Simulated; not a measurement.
Which way does HgO + CaSe ⇌ HgSe + CaO run?

Plane-wave DFT with scalar-relativistic PAW potentials, cutoff 420 eV, Γ-centred meshes chosen by cell and gap, Gaussian smearing with energies taken to zero width. Every cell was relaxed (cell and atoms) in a run of its own, within the symmetry of its start. Functional: PBE.

Total energies hold large constants for each element; a whole number of eV per atom of each element is taken off below, which cancels in a balanced reaction.

| compound | lowest structure computed | structures tried | V (Å³/atom) | gap on mesh (eV) | E (eV per formula unit, common shift removed) |
| --- | --- | --- | --- | --- | --- |
| HgO | P3_221 | 7 | 18.91 | 1.62 | -1.0426 |
| CaSe | Fm-3m | 4 | 26.44 | 2.08 | -4.0030 |
| HgSe | F-43m | 4 | 30.66 | 0.00 | -0.9596 |
| CaO | Fm-3m | 3 | 14.09 | 3.66 | -5.7228 |

Task: Work out the reaction energy at 0 K.

Result: ΔE = E(HgSe) + E(CaO) − E(HgO) − E(CaSe) = -1.637 eV, or -158 kJ per mole of reaction (-409 meV/atom). The right side is lower: Hg takes Se and Ca takes O. Pauling's electronegativities (Ca 1.0, Hg 2.0; O 3.44, Se 2.55) would pair Ca with O, the most ionic bond; the result follows that. All four are computed as solids; where they are solids at ordinary conditions entropy changes little. A lower structure that wasn't tried would shift the value, and mixed crystals may lie lower than either side. This functional puts HgO lowest in P3_221, which isn't its usual phase at room temperature.

Spin-orbit coupling is left out, which matters for the bands of heavy elements. Each cell of HgO holds chains, and where no dispersion correction was added their binding is poorly described.

Timing: 4 timed runs behind this (PBE cell relaxation; inputs of 2 to 6 atoms) took 1.6 to 96 s of wall time each, on 1 to 4 threads of various Arm Neoverse and Intel Xeon processors. Launch command of the longest: `dft run input.yaml --threads 1 --pin off --max-ram 2560MiB --backend cpu --events-out ev --progress --plain --runs-dir out`. The hosts were shared with other jobs. The program was a development build.
